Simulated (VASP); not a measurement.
SrFeO3:

```
CELL_PARAMETERS angstrom
3.82881 0.00000 0.00000
0.00000 3.82881 0.00000
0.00000 0.00000 3.82881
ATOMIC_POSITIONS crystal
Sr 0.00000 0.00000 0.00000
Fe 0.50000 0.50000 0.50000
O 0.50000 0.50000 0.00000
O 0.50000 0.00000 0.50000
O 0.00000 0.50000 0.50000
```

The cell is a database's computed one.

Base run:

| Item | Value |
| --- | --- |
| Program | VASP 6.6.1 |
| Functional | PBEsol |
| Potentials or basis | VASP PAW PBE potentials, release 64 (Sr_sv, Fe, O) |
| Cutoff | 520 eV |
| k mesh | 5 × 5 × 5 |
| Occupations | fermi-dirac, width 0.05 eV |
| Spin | collinear spin, ferromagnetic start |
| Starting moments | [0.0, 3.0, 0.0, 0.0, 0.0] μB |
| Hubbard terms | Fe d U = 6 eV |

Its results: band gap on the k mesh none (metal or under the smearing width); pressure 2.3 GPa; net moment 4.35 μB per cell; site moments Sr +0.00; Fe +4.04; O +0.09 μB.

**Question.** The run is repeated on the same cell with these changes: hubbard terms from Fe d U = 6 eV to Fe d U = 5 eV. What comes out?

**Answer.** Band gap on the k mesh none (metal or under the smearing width); pressure 1.7 GPa; net moment 4.23 μB per cell; site moments Sr +0.01; Fe +3.89; O +0.09 μB.

Caveats: the PAW data sets were made with another functional, which shifts forces and pressure a little; a cell with one magnetic atom can't hold antiferromagnetic order, which such compounds often take.

Time and hardware: two timed runs behind this (PBEsol+U single point; inputs of 5 atoms) took 18 s of wall time each, on one MPI rank of Intel Xeon 6975P-C (Granite Rapids). Launch command: `mpirun -np 1 vasp_std > vasp.out`. The hosts were shared with other jobs, which can slow a run.
